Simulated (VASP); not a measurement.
HfOs:

```
CELL_PARAMETERS angstrom
3.23900 0.00000 0.00000
0.00000 3.23900 0.00000
0.00000 0.00000 3.23900
ATOMIC_POSITIONS crystal
Os 0.49396 0.49559 0.49170
Hf 0.00912 0.01359 0.99037
```

The cell isn't the ideal one: atoms moved at random, drawn with an rms of 0.05 Å.

```yaml
Program: VASP 6.6.1
Task: relaxation of the atoms
Functional: r2SCAN
Potentials_or_basis: VASP PAW PBE potentials, release 64 (Os, Hf_pv)
Cutoff: 520 eV
k_mesh: 8 × 8 × 8
Occupations: methfessel-paxton, width 0.1 eV
Spin: no spin polarisation
```

At the start: pressure 0.4 GPa; volume 16.99 Å³/atom.

Q: Where does the relaxation end?

A: Over 3 steps the energy falls by 12.4 meV/atom; space group Pm-3m (No. 221, to 0.05 Å).

The path:
```csv
step,energy change (eV),largest force (eV/Å),pressure (GPa)
1,0.0000,0.6440,0.44
2,-0.0105,0.4897,0.18
3,-0.0247,0.0037,-0.11
```

Final structure:
```yaml
crystal:
  lattice:
    - [3.23900, 0.00000, 0.00000]
    - [0.00000, 3.23900, 0.00000]
    - [0.00000, 0.00000, 3.23900]
  atoms:
    - { symbol: Os, position: [0.50160, 0.50464, 0.49103] }
    - { symbol: Hf, position: [0.00149, 0.00455, 0.99104] }
```

Caveat: the PAW data sets were made with another functional, which shifts forces and pressure a little.

The r2SCAN relaxation behind this (2 atoms in its input) took 5.8 min of wall time on one MPI rank of Intel Xeon Platinum 8488C (Sapphire Rapids). The host was shared with other jobs, which can slow a run.
